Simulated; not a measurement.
Uniaxial strain in Ga2S3

Cell: a structure deposited in the COD whose atoms were relaxed with PBE, the cell held.

```
Ga S
1.0
     5.55350   -3.19750    0.00000
     5.55350    3.19750    0.00000
    -3.63392    0.00000    6.00742
Ga S
4 6
Direct
  0.63867 0.44424 0.12423
  0.44424 0.63867 0.62423
  0.26789 0.13225 0.11579
  0.13225 0.26789 0.61579
  0.90800 0.07650 0.98040
  0.07650 0.90800 0.48040
  0.43731 0.23967 0.50258
  0.23967 0.43731 0.00258
  0.59523 0.75881 0.00981
  0.75881 0.59523 0.50981
```

Sites (sets of like atoms) are named by element and the number of their first atom in this list.

All values are calculated (DFT, PBE, plane waves and PAW, scalar-relativistic, 420 eV cutoff, Γ-centred 8×8×7 k-points, Fermi–Dirac smearing 0.02 eV), not measured.

The cell is stretched along z (the third Cartesian axis of the run's cell), x and y held, and the ions relax again each time. Tension counts as positive.

```
strain along z (%)  stress along z (GPa)  stress along x (GPa)  gap on the k-mesh (eV)
                -3                     ?                     ?                       ?
                -2                  -5.0                  -2.8                    1.85
                -1                  -3.8                  -2.5                    1.83
                 0                  -2.6                  -2.3                    1.80
                +1                  -1.4                  -2.2                    1.76
                +2                  -0.4                  -2.0                    1.72
                +3                   0.6                  -1.8                    1.66
```

Task: Estimate the row at -3 % from the others.

Result: stress along z (GPa): -6.3; stress along x (GPa): -3.0; gap on the k-mesh (eV): 1.86. Worked: parabolas through the other 6 rows give -6.3 and -3.0 GPa at -3 %. Their slopes at zero strain are 115 GPa (the stiffness along z) and 19 GPa (the coupling of z to x). They hold at this cell, where the calculated pressure is 2.4 GPa. The gap closes by 39 meV per per cent of stretch between the rows next to zero strain; the parabola gives 1.87 eV for the withheld row.

PBE gaps are too small, by a third to a half in many semiconductors; their changes with strain are better.

All values belong to this cell and structure model.

Cost: 7 timed runs behind this (inputs of 10 atoms) took 91 s to 3.3 min of wall time each (median 1.7 min), on 4 threads of Intel Xeon Platinum 8488C (Sapphire Rapids). Launch command: `dft run input.yaml --threads 4 --pin off --max-ram 8192MiB --backend cpu --events-out ev --progress --plain --runs-dir out`. The hosts were shared with other jobs. The program was a development build.
